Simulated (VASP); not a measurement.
ZrO2: band structure with TB-mBJ

**Experimental background.**

From “The Role of Oxygen Vacancies in Phase Transition and the Optical Absorption Properties within Nanocrystalline ZrO2”, 2024, pmc:11173411, for a bulk crystal of ZrO2: band gap 5.83 eV (direct).

The system is ZrO2.

```xyz
12
Lattice="5.1265 0.0000 -0.0225 0.0000 5.2164 0.0000 -0.8540 0.0000 5.2236" Properties=species:S:1:pos:R:3 pbc="T T T"
Zr    1.2425    0.2240    1.0880
Zr    3.4570    2.8322    1.5012
Zr    3.0300    4.9924    4.1130
Zr    0.8154    2.3842    3.6998
O     0.0743    1.7652    1.7736
O     4.6252    4.3734    0.8157
O     4.1982    3.4512    3.4275
O    -0.3527    0.8430    4.3854
O     1.8886    3.9534    2.4974
O     2.8109    1.3453    0.0919
O     2.3839    1.2629    2.7036
O     1.4616    3.8711    5.1092
```

```
Program                : VASP 6.6.1
Task                   : band structure
Functional             : TB-mBJ
Potentials or basis    : VASP PAW PBE potentials, release 64 (Zr_sv, O)
Cutoff                 : 520 eV
k mesh                 : 4 × 4 × 4
Occupations            : gaussian, width 0.02 eV
Spin                   : no spin polarisation
Further INCAR settings : ALGO = Normal; EDIFF = 1e-06; NBANDS = 60
```

| Property | Result |
| --- | --- |
| Band gap on the k mesh | 4.62 eV, indirect (least direct gap 4.68 eV) |
| Band gap along the path | 4.62 eV, indirect (least direct gap 4.67 eV) |

Levels at the corners of the path, in eV from the valence-band top:
```
point  band 46  band 47  band 48  band 49  band 50  band 51
    Γ    -0.52    -0.24     0.00     5.05     5.27     5.62
    Y    -0.82    -0.41    -0.41     5.21     5.21     5.40
    Y    -0.82    -0.41    -0.41     5.21     5.21     5.40
    H    -0.62    -0.56    -0.28     4.77     4.95     5.69
    H    -0.62    -0.56    -0.28     4.77     4.95     5.69
    C    -0.85    -0.40    -0.40     4.85     4.85     5.72
    C    -0.85    -0.40    -0.40     4.85     4.85     5.72
    E    -1.00    -0.65    -0.65     5.17     5.17     5.58
    E    -1.00    -0.65    -0.65     5.17     5.17     5.58
   M1    -0.98    -0.64    -0.64     5.17     5.17     5.60
   M1    -0.98    -0.64    -0.64     5.17     5.17     5.60
    A    -0.97    -0.57    -0.57     5.24     5.24     5.55
    A    -0.97    -0.57    -0.57     5.24     5.24     5.55
    X    -0.56    -0.37    -0.06     4.62     5.46     5.56
    X    -0.56    -0.37    -0.06     4.62     5.46     5.56
   H1    -0.62    -0.56    -0.28     4.77     4.95     5.69
    M    -0.98    -0.64    -0.64     5.17     5.17     5.60
    D    -0.80    -0.65    -0.65     5.27     5.27     5.50
    D    -0.80    -0.65    -0.65     5.27     5.27     5.50
    Z    -0.79    -0.46    -0.46     5.43     5.43     5.74
    Y    -0.82    -0.41    -0.41     5.21     5.21     5.40
    D    -0.80    -0.65    -0.65     5.27     5.27     5.50
```

Run time: 45 min on 1 thread of Intel(R) Xeon(R) Platinum 8488C (Sapphire Rapids), with other jobs on the host, peak memory 0.44 GiB.

Against the measured direct gap of ZrO2, 5.83 eV (direct; quoted in “The Role of Oxygen Vacancies in Phase Transition and the Optical Absorption Properties within Nanocrystalline ZrO2”, 2024, pmc:11173411), the calculated 4.67 eV is off by -1.16 eV. Spin-orbit coupling on Zr is left out. The value is that of TB-mBJ, without temperature or zero-point motion.
